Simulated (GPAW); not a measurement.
# AlP (F-43m) in GPAW: settings compared

The runs below take AlP through equation of state, band structure, single point, with PBEsol+D4, revPBE+D3, PBE, TB-mBJ.

Program: GPAW 26.7.0. These are calculated values, not measurements. Logs are shortened: lines on timing, memory, paths and dates and some standing lists are left out, and cuts for length are marked. The log counts tension as positive stress, the text compression.

**What was measured.**

From a printed reference work, data compilation, for a bulk crystal of AlP at 4.2 K: band gap 2.505 eV (indirect).

The runs below are set against these values where they give the same quantity.

## (1) Starting point

The structure is cubic, space group F-43m (No. 216). The conventional cell has a = 5.451 Å, b = 5.451 Å, c = 5.451 Å, α = 90.00°, β = 90.00°, γ = 90.00°. Around P (site symmetry -43m) lie 4 Al at 2.36 Å. Al (site symmetry -43m) has 4 P at 2.36 Å as nearest neighbours.

## (2) Equation of state, PBEsol+D4

run.py reads:

```python
from ase import Atoms
from ase.calculators.mixing import SumCalculator
from ase.eos import EquationOfState
from ase.io import Trajectory
from ase.units import GPa
from dftd4.ase import DFTD4
from gpaw import GPAW, PW, setup_paths

setup_paths.insert(0, '.')

atoms = Atoms(['P', 'Al'],
              cell=[[0.0, 2.7255, 2.7255],
                    [2.7255, 0.0, 2.7255],
                    [2.7255, 2.7255, 0.0]],
              scaled_positions=[[0.75, 0.75, 0.75],
                                [0.0, 0.0, 0.0]],
              pbc=True)

traj = Trajectory('eos.traj', 'w')
volumes, energies = [], []
for x in [0.94, 0.96, 0.98, 1.0, 1.02, 1.04, 1.06]:
    a = atoms.copy()
    a.set_cell(atoms.cell * x**(1 / 3), scale_atoms=True)
    calc = GPAW(mode=PW(600),
                xc='PBEsol',
                kpts={'size': (8, 8, 8), 'gamma': True},
                occupations={'name': 'fermi-dirac', 'width': 0.05},
                nbands=11,
                convergence={'density': 1e-05, 'energy': 1e-05},
                maxiter=150,
                txt=f'eos-{x:.2f}.txt')
    a.calc = SumCalculator([calc, DFTD4(method='pbesol')])
    energies.append(a.get_potential_energy())
    volumes.append(a.get_volume())
    p = -a.get_stress()[:3].mean() / GPa
    calc.write(f'eos-{x:.2f}.gpw')
    traj.write(a)
    print(f'{x:.2f} {volumes[-1]:10.4f} A^3 {energies[-1]:14.6f} eV {p:9.3f} GPa', flush=True)

v0, e0, B = EquationOfState(volumes, energies, eos='birchmurnaghan').fit()
print(f'V0 = {v0:.4f} A^3, E0 = {e0:.6f} eV, B0 = {B / GPa:.2f} GPa')
```

Potentials or basis: PAW data sets generated in the run's folder for this functional, pw.

The run is started by

```console
gpaw-setup -f PBEsol Al P
OMP_NUM_THREADS=1 python run.py
```

The log of the run:

```text
__  _  _
 | _ |_)|_||  |
 |__||  | ||/\| - 26.7.0

Input parameters:
  mode=PW(ecut=600.0),
  convergence={'density': 1e-05, 'energy': 1e-05},
  kpts=MonkhorstPack(size=(8, 8, 8), gamma=True),
  maxiter=150,
  nbands=11,
  occupations=Occupations(name='fermi-dirac', width=0.05),
  xc=XC(name='PBEsol')

Diagonalizing LCAO Hamiltonian
Converting LCAO to pw mode

                    P

       Al

Atoms  # Å, Bohr magnetons
|   | symbol |        x |        y |        z |    initial magnetic moments |
|---|--------|----------|----------|----------|-----------------------------|
| 0 |      P | 4.004793 | 4.004793 | 4.004793 | ( 0.0000,  0.0000,  0.0000) |
| 1 |     Al | 0.000000 | 0.000000 | 0.000000 | ( 0.0000,  0.0000,  0.0000) |

Unit cell  # Å
| periodic |        x |        y |        z |  lengths |    angles |
|----------|----------|----------|----------|----------|-----------|
|      yes | 0.000000 | 2.669862 | 2.669862 | 3.775755 | 60.000000 |
|      yes | 2.669862 | 0.000000 | 2.669862 | 3.775755 | 60.000000 |
|      yes | 2.669862 | 2.669862 | 0.000000 | 3.775755 | 60.000000 |

Number of symmetries: 24
Symmetry operations  # r_c * U_cc + t_c -> r_c
|    | kind |            matrix            |
|----|------|------------------------------|
|  0 |  E   |  1, 0, 0,  0, 1, 0,  0, 0, 1 |
|  1 |  σ   |  1, 0, 0,  0, 0, 1,  0, 1, 0 |
|  2 |  σ   |  1, 0,-1,  0, 1,-1,  0, 0,-1 |
|  3 |  C3  |  1, 0,-1,  0, 0,-1,  0, 1,-1 |
|  4 |  C3  |  1,-1, 0,  0,-1, 1,  0,-1, 0 |
|  5 |  σ   |  1,-1, 0,  0,-1, 0,  0,-1, 1 |
|  6 |  σ   |  0, 1, 0,  1, 0, 0,  0, 0, 1 |
|  7 |  C3  |  0, 1, 0,  0, 0, 1,  1, 0, 0 |
|  8 |  C2  |  0, 1,-1,  1, 0,-1,  0, 0,-1 |
|  9 |  S4  |  0, 1,-1,  0, 0,-1,  1, 0,-1 |
| 10 |  C3  |  0, 0, 1,  1, 0, 0,  0, 1, 0 |
| 11 |  σ   |  0, 0, 1,  0, 1, 0,  1, 0, 0 |
| 12 |  S4  |  0, 0,-1,  1, 0,-1,  0, 1,-1 |
| 13 |  C3  |  0, 0,-1,  0, 1,-1,  1, 0,-1 |
| 14 |  S4  |  0,-1, 1,  1,-1, 0,  0,-1, 0 |
| 15 |  C2  |  0,-1, 1,  0,-1, 0,  1,-1, 0 |
| 16 |  C3  |  0,-1, 0,  1,-1, 0,  0,-1, 1 |
| 17 |  S4  |  0,-1, 0,  0,-1, 1,  1,-1, 0 |
| 18 |  S4  | -1, 1, 0, -1, 0, 1, -1, 0, 0 |
| 19 |  C3  | -1, 1, 0, -1, 0, 0, -1, 0, 1 |
| 20 |  C3  | -1, 0, 1, -1, 1, 0, -1, 0, 0 |
| 21 |  S4  | -1, 0, 1, -1, 0, 0, -1, 1, 0 |
| 22 |  σ   | -1, 0, 0, -1, 1, 0, -1, 0, 1 |
| 23 |  C2  | -1, 0, 0, -1, 0, 1, -1, 1, 0 |

BZ-sampling:
  Number of BZ points: 512
  Number of IBZ points: 29

  Monkhorst-Pack size: [8, 8, 8]
  Monkhorst-Pack shift: [0.0625, 0.0625, 0.0625]

K-points  # in reciprocal-cell coordinates
|     |                                coordinates |     weight |
|-----|--------------------------------------------|------------|
|   0 | (  0.00000000,   0.00000000,   0.00000000) | 0.00195312 |
|   1 | (  0.12500000,   0.12500000,   0.00000000) | 0.01171875 |
|   2 | (  0.12500000,   0.12500000,   0.12500000) | 0.01562500 |
|   3 | (  0.25000000,   0.12500000,   0.12500000) | 0.02343750 |
|   4 | (  0.25000000,   0.25000000,   0.00000000) | 0.01171875 |
|   5 | (  0.25000000,   0.25000000,   0.12500000) | 0.04687500 |
|   6 | (  0.25000000,   0.25000000,   0.25000000) | 0.01562500 |
|   7 | (  0.37500000,   0.25000000,  -0.37500000) | 0.04687500 |
|   8 | (  0.37500000,   0.25000000,   0.12500000) | 0.04687500 |
|   9 | (  0.37500000,   0.25000000,   0.25000000) | 0.04687500 |
| ... |                                            |            |
|  28 | (  0.50000000,   0.50000000,   0.50000000) | 0.00781250 |

Plane wave coefficients: 1287
Cutoff: 600.0 eV

Spin-components: 1 (collinear spins)
Bands:           11
Projectors:      10
Spin-degeneracy: 2
Datatype:        complex128

Parallelization:
  kpt:    1
  domain: 1
  band:   1

Density:
  Valence electrons: 8.0
  Components: 1
  Grid points: [24 24 24]
  Charge: 0.0  # |e|

Potential:
  Grid points: [24 24 24]

species:
  P:
    name:    Phosphorus
    Z:       15.0
    valence: 5
    core:    10
    charge:  0.0  # [|e|]
    compensation charges:
      type: gauss
      rc: 0.30  # [Å]
      lmax: 2
    cutoffs:
      filter: 1.69  # [Å]
      core: 1.81  # [Å]
    projectors
    | kind |    occ | energy [eV] | rcut [Å] |
    |------|--------|-------------|----------|
    |   3s |  2.000 |     -13.916 |    0.953 |
    |   3p |  3.000 |      -5.479 |    0.953 |
    |    s |        |      13.296 |    0.953 |
    |    p |        |      21.732 |    0.953 |
    |    d |        |       0.000 |    0.953 |

    Using partial waves for P as LCAO basis

  Al:
    name:    Aluminium
    Z:       13.0
    valence: 3
    core:    10
    charge:  0.0  # [|e|]
    compensation charges:
      type: gauss
      rc: 0.34  # [Å]
      lmax: 2
    cutoffs:
      filter: 1.91  # [Å]
      core: 2.36  # [Å]
    projectors
    | kind |    occ | energy [eV] | rcut [Å] |
    |------|--------|-------------|----------|
    |   3s |  2.000 |      -7.715 |    1.085 |
    |   3p |  1.000 |      -2.689 |    1.085 |
    |    s |        |      19.497 |    1.085 |
    |    p |        |      24.522 |    1.085 |
    |    d |        |       0.000 |    1.085 |

    Using partial waves for Al as LCAO basis

Reference energy: -15877.019470  # eV

eigensolver:
  PPCG
  Converge bands: occupied
  niter=2

density mixing:
  MSR1-Mixer
  Pratt-step length: 0.05
  Maximum mixing coefficient: 0.75
  Old densities: 10
  SVD Regularization: 0.005
  Good broyden scale: 1.0
  Trust region scale: 1.0
  Backstep threshold: 4.0
  History deletion threshold: 6.0
  Fourier metric: weight=20.0, sigma=0.015

occupation numbers:
  Fermi-Dirac:
    width: 0.0500  # eV

poisson solver:
  ecut: 4800.0  # eV

xc functional:
  name: PBEsol with 2 nearest neighbor stencil

convergence criteria:
- Maximum integral of absolute [dens]ity change: 1e-05 electrons / valence electron
- Maximum [total energy] change in last 3 cyles: 1e-05 eV / valence electron
- Maximum integral of absolute [eigenst]ate change: 4e-08 eV^2 / valence electron
maximum number of iterations: 150

SCF iterations
|iter     | |      energy | eigst |  dens |
|---------|-|-------------|-------|-------|
|iter:   1| |  -11.185328 | -0.20 |       |
|iter:   2| |  -11.135302 | -2.37 | -0.78 |
|iter:   3| |  -10.898504 | -1.74 | -0.81 |
|iter:   4| |  -10.897701 | -3.26 | -1.51 |
|iter:   5| |  -10.897806 | -4.45 | -2.07 |
|iter:   6| |  -10.897817 | -5.98 | -2.78 |
|iter:   7| |  -10.897817c| -7.64c| -3.75 |
|iter:   8| |  -10.897817c| -7.49c| -4.19 |
|iter:   9| |  -10.897817c| -8.87c| -5.39c|

Converged in 9 steps
Energy contributions relative to reference atoms: (reference = -15877.019470)

Energy contributions:
  Kinetic:          21.331833
  Coulomb:         -18.298756
  Zero:             -0.024460
  External:          0.000000
  Xc:              -13.906434
  Entropy:          -0.000000
  Spinorbit:         0.000000
  ----------------------------
  Free energy:     -10.897817
  Extrapolated:    -10.897817

dipole moment: (-6.141787, -6.141787, -6.141787)  # |e|*Ang

Fermi level: 5.469
Eigenvalues  # (at kpt = [0.000, 0.000, 0.000])
| band index |      eig [eV] | occ [0-2] |
|------------|---------------|-----------|
|          0 |        -7.119 |     2.000 |
|          1 |         4.811 |     2.000 |
|          2 |         4.811 |     2.000 |
|          3 |         4.811 |     2.000 |
|          4 |         8.576 |     0.000 |
|          5 |         9.400 |     0.000 |
|          6 |         9.400 |     0.000 |
|          7 |         9.400 |     0.000 |
|          8 |        13.650 |     0.000 |
|          9 |        13.650 |     0.000 |
|         10 |        15.419 |     0.000 |

Gap: 1.298 eV
Transition (v -> c):
  (s=0, k=0, n=3, [0.00, 0.00, 0.00]) -> (s=0, k=24, n=4, [0.50, 0.50, 0.00])
Direct/indirect transitions are different
Direct gap: 3.566 eV
Transition at: (s=0, k=24, n=3, [0.50, 0.50, 0.00])

Stress tensor  # eV/Ang^3
|         x |         y |         z |
|-----------|-----------|-----------|
| -0.047293 | -0.000000 |  0.000000 |
| -0.000000 | -0.047293 |  0.000000 |
|  0.000000 |  0.000000 | -0.047293 |

# Writing to eos-0.94.gpw (mode='')
```

eos-0.96.txt:

```text
SCF iterations
|iter     | |      energy | eigst |  dens |
|---------|-|-------------|-------|-------|
|iter:   1| |  -11.210747 | -0.21 |       |
|iter:   2| |  -11.161628 | -2.37 | -0.78 |
|iter:   3| |  -10.930896 | -1.76 | -0.82 |
|iter:   4| |  -10.930029 | -3.28 | -1.51 |
|iter:   5| |  -10.930109 | -4.46 | -2.08 |
[... 40 lines left out ...]
  (s=0, k=0, n=3, [0.00, 0.00, 0.00]) -> (s=0, k=24, n=4, [0.50, 0.50, 0.00])
Direct/indirect transitions are different
Direct gap: 3.566 eV
Transition at: (s=0, k=24, n=3, [0.50, 0.50, 0.00])

Stress tensor  # eV/Ang^3
|         x |         y |         z |
|-----------|-----------|-----------|
| -0.032543 |  0.000000 | -0.000000 |
|  0.000000 | -0.032543 | -0.000000 |
| -0.000000 | -0.000000 | -0.032543 |

# Writing to eos-0.96.gpw (mode='')
```

Run time: 48 s. Hardware: 1 thread of Intel Xeon Platinum 8488C (Sapphire Rapids), shared host; peak memory 0.22 GiB.

Results:

```yaml
Equilibrium_volume: 20.20 Å³/atom
Bulk_modulus: 90 GPa
Pressure_derivative_of_the_bulk_modulus: 4.1
```

Energy against volume, from the lowest point:
| volume (Å³/atom) | energy (meV/atom) |
| --- | --- |
| 19.031 | 20.85 |
| 19.436 | 8.54 |
| 19.841 | 1.78 |
| 20.246 | 0.00 |
| 20.651 | 2.74 |
| 21.056 | 9.54 |
| 21.461 | 20.01 |

## (3) Equation of state, revPBE+D3

run.py reads:

```python
from ase.calculators.mixing import SumCalculator
from ase.eos import EquationOfState
from ase.io import Trajectory, read
from ase.units import GPa
from dftd3.ase import DFTD3
from gpaw import GPAW, PW

atoms = read('POSCAR')

traj = Trajectory('eos.traj', 'w')
volumes, energies = [], []
for x in [0.94, 0.96, 0.98, 1.0, 1.02, 1.04, 1.06]:
    a = atoms.copy()
    a.set_cell(atoms.cell * x**(1 / 3), scale_atoms=True)
    calc = GPAW(mode=PW(600),
                xc='revPBE',
                kpts={'size': (8, 8, 8), 'gamma': True},
                occupations={'name': 'fermi-dirac', 'width': 0.05},
                nbands=11,
                convergence={'density': 1e-05, 'energy': 1e-05},
                maxiter=150,
                txt=f'eos-{x:.2f}.txt')
    a.calc = SumCalculator([calc, DFTD3(method='revpbe', damping='d3zero')])
    energies.append(a.get_potential_energy())
    volumes.append(a.get_volume())
    p = -a.get_stress()[:3].mean() / GPa
    calc.write(f'eos-{x:.2f}.gpw')
    traj.write(a)
    print(f'{x:.2f} {volumes[-1]:10.4f} A^3 {energies[-1]:14.6f} eV {p:9.3f} GPa', flush=True)

v0, e0, B = EquationOfState(volumes, energies, eos='birchmurnaghan').fit()
print(f'V0 = {v0:.4f} A^3, E0 = {e0:.6f} eV, B0 = {B / GPa:.2f} GPa')
```

POSCAR reads:

```
AlP
1.0
    0.0000000000      2.7255000000      2.7255000000
    2.7255000000      0.0000000000      2.7255000000
    2.7255000000      2.7255000000      0.0000000000
P Al
1 1
Direct
    0.7500000000      0.7500000000      0.7500000000
    0.0000000000      0.0000000000      0.0000000000
```

Potentials or basis: the program's PAW data sets (release 1.2.1) made for this functional, pw.

The run is started by

```console
OMP_NUM_THREADS=1 python run.py
```

The log of the run:

```text
__  _  _
 | _ |_)|_||  |
 |__||  | ||/\| - 26.7.0

Input parameters:
  mode=PW(ecut=600.0),
  convergence={'density': 1e-05, 'energy': 1e-05},
  kpts=MonkhorstPack(size=(8, 8, 8), gamma=True),
  maxiter=150,
  nbands=11,
  occupations=Occupations(name='fermi-dirac', width=0.05),
  xc=XC(name='revPBE')

Diagonalizing LCAO Hamiltonian
Converting LCAO to pw mode

                    P

       Al

Atoms  # Å, Bohr magnetons
|   | symbol |        x |        y |        z |    initial magnetic moments |
|---|--------|----------|----------|----------|-----------------------------|
| 0 |      P | 4.004793 | 4.004793 | 4.004793 | ( 0.0000,  0.0000,  0.0000) |
| 1 |     Al | 0.000000 | 0.000000 | 0.000000 | ( 0.0000,  0.0000,  0.0000) |

Unit cell  # Å
| periodic |        x |        y |        z |  lengths |    angles |
|----------|----------|----------|----------|----------|-----------|
|      yes | 0.000000 | 2.669862 | 2.669862 | 3.775755 | 60.000000 |
|      yes | 2.669862 | 0.000000 | 2.669862 | 3.775755 | 60.000000 |
|      yes | 2.669862 | 2.669862 | 0.000000 | 3.775755 | 60.000000 |

Number of symmetries: 24
Symmetry operations  # r_c * U_cc + t_c -> r_c
|    | kind |            matrix            |
|----|------|------------------------------|
|  0 |  E   |  1, 0, 0,  0, 1, 0,  0, 0, 1 |
|  1 |  σ   |  1, 0, 0,  0, 0, 1,  0, 1, 0 |
|  2 |  σ   |  1, 0,-1,  0, 1,-1,  0, 0,-1 |
|  3 |  C3  |  1, 0,-1,  0, 0,-1,  0, 1,-1 |
|  4 |  C3  |  1,-1, 0,  0,-1, 1,  0,-1, 0 |
|  5 |  σ   |  1,-1, 0,  0,-1, 0,  0,-1, 1 |
[... 142 lines left out ...]

convergence criteria:
- Maximum integral of absolute [dens]ity change: 1e-05 electrons / valence electron
- Maximum [total energy] change in last 3 cyles: 1e-05 eV / valence electron
- Maximum integral of absolute [eigenst]ate change: 4e-08 eV^2 / valence electron
maximum number of iterations: 150

SCF iterations
|iter     | |      energy | eigst |  dens |
|---------|-|-------------|-------|-------|
|iter:   1| |   -9.928382 | -0.21 |       |
|iter:   2| |   -9.883409 | -2.36 | -0.78 |
|iter:   3| |   -9.694777 | -1.72 | -0.81 |
|iter:   4| |   -9.698510 | -3.17 | -1.47 |
|iter:   5| |   -9.699176 | -4.28 | -2.01 |
|iter:   6| |   -9.699213 | -5.83 | -2.75 |
|iter:   7| |   -9.699213c| -7.52c| -3.73 |
|iter:   8| |   -9.699213c| -8.55c| -4.22 |
|iter:   9| |   -9.699213c| -9.19c| -5.29c|

Converged in 9 steps
Energy contributions relative to reference atoms: (reference = -15911.306593)

Energy contributions:
  Kinetic:          21.786582
  Coulomb:         -18.578354
  Zero:             -0.026823
  External:          0.000000
  Xc:              -12.880618
  Entropy:          -0.000000
  Spinorbit:         0.000000
  ----------------------------
  Free energy:      -9.699213
  Extrapolated:     -9.699213

dipole moment: (-6.139799, -6.139799, -6.139799)  # |e|*Ang

Fermi level: 5.674
Eigenvalues  # (at kpt = [0.000, 0.000, 0.000])
| band index |      eig [eV] | occ [0-2] |
|------------|---------------|-----------|
|          0 |        -6.969 |     2.000 |
|          1 |         4.923 |     2.000 |
|          2 |         4.923 |     2.000 |
|          3 |         4.923 |     2.000 |
|          4 |         8.899 |     0.000 |
|          5 |         9.599 |     0.000 |
|          6 |         9.599 |     0.000 |
|          7 |         9.599 |     0.000 |
|          8 |        13.798 |     0.000 |
|          9 |        13.798 |     0.000 |
|         10 |        15.885 |     0.000 |

Gap: 1.485 eV
Transition (v -> c):
  (s=0, k=0, n=3, [0.00, 0.00, 0.00]) -> (s=0, k=24, n=4, [0.50, 0.50, 0.00])
Direct/indirect transitions are different
Direct gap: 3.727 eV
Transition at: (s=0, k=24, n=3, [0.50, 0.50, 0.00])

Stress tensor  # eV/Ang^3
|         x |         y |         z |
|-----------|-----------|-----------|
| -0.068829 |  0.000000 |  0.000000 |
|  0.000000 | -0.068829 |  0.000000 |
|  0.000000 |  0.000000 | -0.068829 |

# Writing to eos-0.94.gpw (mode='')
```

stdout:

```text
0.94    38.0624 A^3     -10.420299 eV     7.799 GPa
0.96    38.8723 A^3     -10.453645 eV     5.410 GPa
0.98    39.6821 A^3     -10.475507 eV     3.252 GPa
1.00    40.4919 A^3     -10.486997 eV     1.302 GPa
1.02    41.3018 A^3     -10.489098 eV    -0.459 GPa
1.04    42.1116 A^3     -10.482746 eV    -2.051 GPa
1.06    42.9215 A^3     -10.468748 eV    -3.487 GPa
V0 = 41.0880 A^3, E0 = -10.489401 eV, B0 = 87.19 GPa
```

eos-0.96.txt:

```text
SCF iterations
|iter     | |      energy | eigst |  dens |
|---------|-|-------------|-------|-------|
|iter:   1| |   -9.973226 | -0.22 |       |
|iter:   2| |   -9.928812 | -2.35 | -0.78 |
|iter:   3| |   -9.744331 | -1.73 | -0.81 |
|iter:   4| |   -9.747973 | -3.19 | -1.47 |
|iter:   5| |   -9.748605 | -4.29 | -2.01 |
[... 40 lines left out ...]
  (s=0, k=0, n=3, [0.00, 0.00, 0.00]) -> (s=0, k=24, n=4, [0.50, 0.50, 0.00])
Direct/indirect transitions are different
Direct gap: 3.730 eV
Transition at: (s=0, k=24, n=3, [0.50, 0.50, 0.00])

Stress tensor  # eV/Ang^3
|         x |         y |         z |
|-----------|-----------|-----------|
| -0.053309 |  0.000000 |  0.000000 |
|  0.000000 | -0.053309 |  0.000000 |
|  0.000000 |  0.000000 | -0.053309 |

# Writing to eos-0.96.gpw (mode='')
```

Wall time 46 s (1 thread of Intel Xeon Platinum 8488C (Sapphire Rapids), shared host); peak memory 0.2 GiB.

What came out:

- Equilibrium volume: 20.54 Å³/atom
- Bulk modulus: 87 GPa
- Pressure derivative of the bulk modulus: 4.1

Energy against volume, from the lowest point:
```csv
volume (Å³/atom),energy (meV/atom)
19.031,34.40
19.436,17.73
19.841,6.80
20.246,1.05
20.651,0.00
21.056,3.18
21.461,10.17
```

Zero-point motion and thermal expansion aren't in these numbers.

[end of part 1 of 2]
